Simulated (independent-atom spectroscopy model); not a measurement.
**KCuO: X-ray fluorescence**

Material: KCuO, density 3.314 g/cm³ (from a cell in the Crystallography Open Database). Calculated with the Sherman equation for a thick sample under monochromatic light: primary fluorescence only, ideal detector. Only a fixed set of main lines is modelled (Kα, Kβ; from Sc Lℓ, Lη, Lα, Lβ1-4,6,15, Lγ1-3; from Gd Mα and Mβ, which are rough), and Siegbahn partners within 80 eV are merged at their weighted mean. Lines under 1 keV or 0.3 % are left out.

Input settings:

```yaml
task: "xrf"
elements: ["K", "Cu", "O"]
counts: [1, 1, 1]
density: 3.314   # g/cm^3
photon_energy: 12.0   # keV
incidence_angle: 60   # deg
take_off_angle: 40   # deg
```

Conditions: 12 keV photons, incidence 60°, take-off 40° from the surface.

| energy (keV) | assignment | relative intensity | depth (μm) |
| --- | --- | --- | --- |
| 3.313 | K Kα1,2 | 2.3 | 4.3 |
| 3.590 | K Kβ1,3 | 0.31 | 5.2 |
| 8.041 | Cu Kα1,2 | 100.0 | 14 |
| 8.905 | Cu Kβ1,3 | 15.4 | 16 |

The depth is the 1/e sampling depth of each line in this geometry.

Q: How do the shares of the listed intensity compare with the atomic fractions?

A: Cu: 97.8 % of the intensity, 33.3 % of the atoms; K: 2.2 % of the intensity, 33.3 % of the atoms. Excitation, fluorescence yield and absorption in the matrix differ from line to line. No peak is listed for O (not excited, outside the range or under the cut).
